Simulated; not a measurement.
SnSb (Stistaite), 2 atoms in the cell. The structure is trigonal, space group R-3m (No. 166). Conventional cell: a = 4.307 Å, b = 4.307 Å, c = 10.721 Å, α = 90.00°, β = 90.00°, γ = 120.00°. Sb (site symmetry -3m) is surrounded by 6 Sn at 3.06 Å. Sn (site symmetry -3m) has 6 Sb at 3.06 Å as nearest neighbours. 

* Program: an electronic-structure code
* Task: single point
* Functional: PBE
* Dispersion: D3(BJ)
* Potentials or basis: PseudoDojo standard (PBE files)
* Cutoff: 1088 eV
* Density cutoff: 4354 eV
* k mesh: 5 × 5 × 5
* Occupations: methfessel-paxton, width 0.15 eV
* Spin: no spin polarisation

Potentials or basis: PseudoDojo standard (PBE files).

Command:

```console
$ dft run input.yaml --threads 1 --pin off --max-ram 2560MiB --backend cpu --events-out ev --progress --plain --runs-dir out
```

Hardware: 1 thread of Intel(R) Xeon(R) Platinum 8488C (Sapphire Rapids) (shared host).

**Question.** How long does it take, and how much memory?

**Answer.** Wall time 4.2 s on 1 thread of Intel(R) Xeon(R) Platinum 8488C (Sapphire Rapids), with other jobs on the host, peak memory 0.5 GiB. Counts: scf iterations 7, plane waves 4681, k points 19, bands 47.
